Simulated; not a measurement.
A crystal relaxed with r2SCAN has space group P1 (No. 1) and a = 4.895 Å, b = 4.915 Å, c = 5.513 Å, α = 108.9°, β = 108.3°, γ = 95.0°.

```
atom  site       x       y       z
  Xx    1a  0.5853  0.6014  0.3638
  Xx    1a  0.4041  0.4101  0.6335
  Xx    1a  0.7122  0.1592  0.1588
   P    1a  0.8397  0.2924  0.8447
   P    1a  0.1507  0.7089  0.1479
   P    1a  0.2927  0.8397  0.8519
  Rh    1a  0.0010  0.0027  0.4995
```

The r2SCAN gap is indirect, 0.91 eV (k = (0.094, 0.458, 0.438) to k = (0.130, 0.052, 0.388)), below the direct gap of 1.15 eV at T₂. The lowest empty level at X lies only 10 meV higher, so the place of the conduction bottom isn't settled. HSE06 gives an indirect gap of 1.28 eV, from k = (0.094, 0.458, 0.438) to k = (0.130, 0.052, 0.388); the least direct gap is 1.50 eV at U₂. The lowest empty level at X lies only 17 meV higher, so the place of the conduction bottom isn't settled. Meshes: r2SCAN 6×6×6, HSE06 4×4×4.

Task: Which element is Xx?
A. Sn
B. Si
C. Ge
D. Pb

Result: B. Xx is Si: RhSi3P3 (P1) from a database structure. Si is surrounded by 1 P at 2.29 Å and 2 Si at 2.34 Å and 1 Rh at 2.45 Å; Si is surrounded by 2 P at 2.27–2.31 Å and 1 Si at 2.34 Å and 1 Rh at 2.43 Å; Si is surrounded by 2 P at 2.26–2.27 Å and 1 Si at 2.34 Å and 1 Rh at 2.36 Å; P is surrounded by 1 P at 2.23 Å and 2 Si at 2.27–2.31 Å and 1 Rh at 2.38 Å; P is surrounded by 2 P at 2.21–2.23 Å and 1 Si at 2.29 Å and 1 Rh at 2.37 Å; P is surrounded by 1 P at 2.21 Å and 2 Si at 2.26–2.27 Å and 1 Rh at 2.43 Å; Rh is surrounded by 3 Si at 2.36–2.45 Å and 3 P at 2.37–2.43 Å.

The values are computed, spin-unpolarised, and not measurements.

The runs are scalar-relativistic, without spin-orbit coupling.

Where an edge lies off the special points, it is a point of the mesh or the k point where a search put PBE's edge or least direct gap, reused for the other functionals, whose own edges may lie a little apart.

Coordinates of k points refer to the reciprocal vectors of the primitive cell of the runs.

The meshes of the hybrids are coarse, so their gaps aren't converged to the digits shown.

Time and hardware: 6 timed runs behind this (inputs of 7 atoms) took 15 s to 2.8 min of wall time each (median 83 s), on 4 threads of Arm Neoverse V1. For example: PBE band structure, 15 s; r2SCAN single point, 28 s; PBE relaxation, 55 s; r2SCAN relaxation, 1.8 min; HSE06 single point, 2.5 min. Launch command: `dft run input.yaml --threads 4 --pin off --max-ram 5529MiB --backend cpu --events-out ev --progress --plain --runs-dir out`. This isn't a like-for-like benchmark. The hosts were shared, and the program was a development build.
